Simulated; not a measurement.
# How far is PAW off for CdTe?

```xyz
4
Lattice="3.0189 -3.0486 -0.0004 3.1117 3.1406 0.0924 0.0914 0.0914 6.0907" Properties=species:S:1:pos:R:3 pbc="T T T"
Cd    3.1545    1.4945    4.6347
Cd    3.0674   -1.3112    1.5479
Te    3.1091   -1.5327    4.5893
Te    3.1128    1.7160    1.5934
```

Atom numbers follow the list: Cd1, Cd2, Te3, Te4.

Structure from Materials Project entry mp-1066480 (possibly hypothetical), not relaxed further. The listed cell was then made from it by scaling, straining or moving an atom.

No spin–orbit coupling, which matters for the heavy atoms here.

All numbers are computed: DFT, PBE, PAW with the program's default frozen-core files, scalar-relativistic; DFT, PBE, all-electron PAW with datasets made for the crystal, scalar-relativistic; DFT, PBE, all-electron LAPW, scalar-relativistic.

For PAW: a Γ-centred 9×9×6 k mesh, Fermi–Dirac smearing of 0.05 eV, cutoff 420 eV, no spin polarisation. The crystal-made all-electron datasets (AE datasets) take a cutoff of 240 eV at this cell. LAPW targets a basis error of 1 meV/atom. The runs share mesh, smearing and spin set-up. Plane-wave (PAW) pressures include the program's estimate of the Pulay term.

Stress and pressure are positive in compression.

The change that made this cell: equal xy, yz and zx engineering shear strains of +3 %.

No spin–orbit coupling: at heavy atoms the gradients can be off by tens of per cent for that reason.

In a metal, gradients converge slowly with the k mesh: the values move by tens of per cent from one mesh to another, at times in sign, so only the comparison on one mesh counts.

| quantity | PAW | AE datasets | LAPW |
| --- | --- | --- | --- |
| pressure (GPa) | -0.24 | -0.23 | -0.23 |
| stress xx (GPa) | -0.33 | -0.32 | -0.32 |
| stress yy (GPa) | -0.40 | -0.39 | -0.39 |
| stress zz (GPa) | 0.01 | 0.02 | 0.02 |
| stress yz (GPa) | -0.48 | -0.48 | -0.48 |
| stress xz (GPa) | -0.47 | -0.47 | -0.47 |
| stress xy (GPa) | -0.45 | -0.45 | -0.45 |
| force on Cd1, y (eV/Å) | 0.041 | 0.041 | 0.041 |
| force on Te3, y (eV/Å) | 0.035 | 0.035 | 0.035 |
| field gradient Vzz at Cd1 (10²¹ V/m²) | -0.90 | -0.90 | – |

Cost: 3 timed runs behind this (inputs of 4 atoms) took 39 s to 2.6 min of wall time each, on one thread of Intel Xeon 6975P-C (Granite Rapids). Launch command: `dft run input.yaml --threads 1 --pin off --max-ram 4096MiB --backend cpu --events-out ev --progress --plain --runs-dir out`. The hosts were shared with other jobs. The program was a development build.
